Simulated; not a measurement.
Th under changes of volume

One of the cells (35.408 Å³/atom); the others are scaled copies at fixed shape and fractional positions:

```
Th
1.0
    -2.06861    2.06861    2.06861
     2.06861   -2.06861    2.06861
     2.06861    2.06861   -2.06861
Th
1
Cartesian
  0.0000 0.0000 0.0000
```

This isn't the form of Th at room conditions, which is fcc.

| Quantity | Value |
| --- | --- |
| Program | unnamed code |
| Functional | PBE |
| Potentials or basis | all-electron LAPW, scalar-relativistic |
| Cutoff | 140 eV (chosen from the basis error) |
| Basis error allowed | 0.0005 eV/atom |
| k mesh | 9 × 9 × 9 |
| Occupations | fermi-dirac, width 0.05 eV |
| Spin | no spin polarisation |

```tsv
volume (Å³/atom)	energy over the lowest point (meV/atom)	pressure (GPa)
33.325	0.00	-1.6
34.019	9.60	-2.5
34.713	23.01	-3.4
35.408	39.91	-4.2
36.102	60.06	-5.0
36.796	?	?
```

Question: What does the run at 36.796 Å³/atom give?

Answer: Energy over the lowest point 83.28 meV/atom; pressure -5.7 GPa.

Worked out: A Birch-Murnaghan fit of order 3 (a polynomial in V^(-2/3)) to the other rows has no minimum within the range. It gives 83.20 meV/atom at 36.796 Å³/atom, against the run's 83.28, and -dE/dV = -5.7 GPa, against -5.7.

Energies are extrapolated to zero smearing.

Run times: 6 timed runs behind this (PBE single point) needed 1.9 to 2 s of wall time each (median 2 s), on 2 threads of Arm Neoverse V1. Launch command: `dft run input.yaml --threads 2 --pin off --max-ram 6144MiB --backend cpu --events-out ev --progress --plain --runs-dir out`. The hosts were shared, so the times are rough. The program was a development build.
